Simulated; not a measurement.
Runs of the program on CdF2. It takes space group Fm-3m (No. 225, cubic). The conventional cell has a = 5.388 Å, b = 5.388 Å, c = 5.388 Å, α = 90.00°, β = 90.00°, γ = 90.00°. Cd (site symmetry m-3m) has 8 F at 2.33 Å as nearest neighbours. Around F (site symmetry -43m) lie 4 Cd at 2.33 Å.

| task | level | cell | cutoff (eV) | basis error allowed | gap on the mesh (eV) | pressure (GPa) | V0 of scaled cells (Å³/atom) | B0 (GPa) |
| --- | --- | --- | --- | --- | --- | --- | --- | --- |
| equation of state | PBEsol | as given | - | 0.001 eV/atom | - | - | (b) | 109 |
| single point | PBEsol | as given | 316 | 0.001 eV/atom | 2.96 | -0.2 | - | - |
| single point | PBEsol | atoms moved at random, drawn with an rms of 0.05 Å | 339 | 0.001 eV/atom | 2.94 | 0.1 | - | - |
| equation of state | r2SCAN | as given | - | 0.002 eV/atom | - | - | 13.03 | (a) |
| equation of state | LDA | as given | - | 0.002 eV/atom | - | - | (c) | 127 |

Alike in all rows: potentials or basis all-electron LAPW, scalar-relativistic; no spin polarisation; k mesh 9 × 9 × 9; smearing fermi-dirac 0.05 eV.

Q: Fill in the values left out.

A: (a) 113; (b) 13.01; (c) 12.39.

Caveats: an odd mesh through Γ misses points on the zone boundary, where band edges often lie (some runs).

A k mesh can miss the band edges, and the runs leave out spin-orbit coupling on Cd.

Wall time of the runs with 3 atoms in the input: LDA equation of state, 31 s; r2SCAN equation of state, 40 s; PBEsol equation of state, 47 s; PBEsol single point (2 runs), 6.6 to 94 s each. They ran on 2 threads of AMD EPYC 7R13 (Zen 3) or Intel Xeon Platinum 8375C (Ice Lake). This isn't a like-for-like benchmark. The hosts were shared, and the program was a development build.
